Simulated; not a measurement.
Structure: BaPbO3 (Imma) from a database structure, at its r2SCAN minimum. The symmetry is Imma (No. 74, orthorhombic); a = 6.046 Å, b = 8.536 Å, c = 6.118 Å in the conventional setting, 15.79 Å³ an atom. Ba is surrounded by 7 O at 2.69–3.05 Å; Pb is surrounded by 6 O at 2.17 Å; O is surrounded by 2 Pb at 2.17 Å and 2 Ba at 2.81 Å; O is surrounded by 2 Pb at 2.17 Å and 3 Ba at 2.69–3.05 Å.

```cif
data_structure
_symmetry_space_group_name_H-M 'P 1'
_symmetry_Int_Tables_number 1
_cell_length_a 6.0589
_cell_length_b 6.0589
_cell_length_c 6.0589
_cell_angle_alpha 120.140
_cell_angle_beta 90.439
_cell_angle_gamma 119.356
_cell_volume 157.87
loop_
_atom_site_label
_atom_site_type_symbol
_atom_site_fract_x
_atom_site_fract_y
_atom_site_fract_z
_atom_site_occupancy
Ba1 Ba 0.74530 0.99530 0.75000 1
Ba2 Ba 0.25470 0.00470 0.25000 1
Pb1 Pb 0.50000 0.50000 0.00000 1
Pb2 Pb 0.00000 0.50000 0.50000 1
O1 O 0.71394 0.50000 0.71394 1
O2 O 0.18517 0.43517 0.75000 1
O3 O 0.81483 0.56483 0.25000 1
O4 O 0.71394 0.00000 0.21394 1
O5 O 0.28606 0.50000 0.28606 1
O6 O 0.28606 0.00000 0.78606 1
```

3 runs of the program on this cell differ in the functional (and in the settings that go with it). Levels are in eV from each run's valence top; v1 is the last filled band, c1 the first empty one.

Run A, mean stress -1.9 GPa (compression positive):
```tsv
point	v5	v3	v1	c1	c2	c3
Γ	-0.75	-0.59	0.00	0.50	6.06	6.38
X	-1.20	-1.04	-0.01	4.11	6.27	7.93
F₀	-1.16	-0.97	-0.39	4.42	5.12	8.07
Λ₀	-1.16	-0.99	-0.28	4.40	5.10	8.05
R	-1.12	-1.07	-0.06	4.22	6.26	7.58
W	-1.28	-0.86	-0.61	4.87	4.87	8.34
```

Run B, mean stress 0.0 GPa (compression positive):
```tsv
point	v5	v3	v1	c1	c2	c3
Γ	-0.52	-0.31	0.00	0.29	5.39	5.61
X	-0.89	-0.75	-0.02	3.29	5.22	7.18
F₀	-0.90	-0.69	-0.25	3.57	4.22	7.24
Λ₀	-0.90	-0.71	-0.14	3.55	4.20	7.22
R	-0.82	-0.76	-0.09	3.40	5.21	6.80
W	-0.99	-0.68	-0.39	3.98	3.98	7.53
```

Run C, mean stress +4.2 GPa (compression positive):
```tsv
point	v5	v3	v1	c1	c2	c3
Γ	-0.44	-0.24	0.00	0.22	4.84	5.13
X	-0.79	-0.67	-0.01	2.94	4.76	6.61
F₀	-0.83	-0.61	-0.18	3.19	3.79	6.73
Λ₀	-0.82	-0.61	-0.08	3.18	3.77	6.71
R	-0.71	-0.66	-0.02	3.05	4.74	6.29
W	-0.91	-0.62	-0.31	3.58	3.58	6.99
```

Question: Match the runs to PBE, r2SCAN, HSE06.

Answer: A is HSE06, B is r2SCAN, C is PBE. In order of the gap: PBE 0.22, r2SCAN 0.29, HSE06 0.50 eV. The stress vanishes for r2SCAN, which relaxed the cell.

(Simulation; spin polarisation is off.)

Spin-orbit coupling is left out; in compounds of Pb, Bi, Tl or Hg it can lower a gap by up to about 1 eV, split its edges or invert the bands.

The program warns that its thresholds are loose for a hybrid's stress.

The meshes of the hybrids are coarse, so their gaps aren't converged to the digits shown.

Wall times with 10 atoms in the input: PBE band structure, 30 s; r2SCAN single point, 35 s; PBE relaxation, 2.1 min; r2SCAN relaxation, 3 min; HSE06 single point, 11 min. They ran on 4 threads of Intel Xeon at 2.5 GHz (Skylake/Cascade Lake). Launch command: `dft run input.yaml --threads 4 --pin off --max-ram 6451MiB --backend cpu --events-out ev --progress --plain --runs-dir out`. Each time covers all that its run computed. The hosts were shared, and the program was a development build.
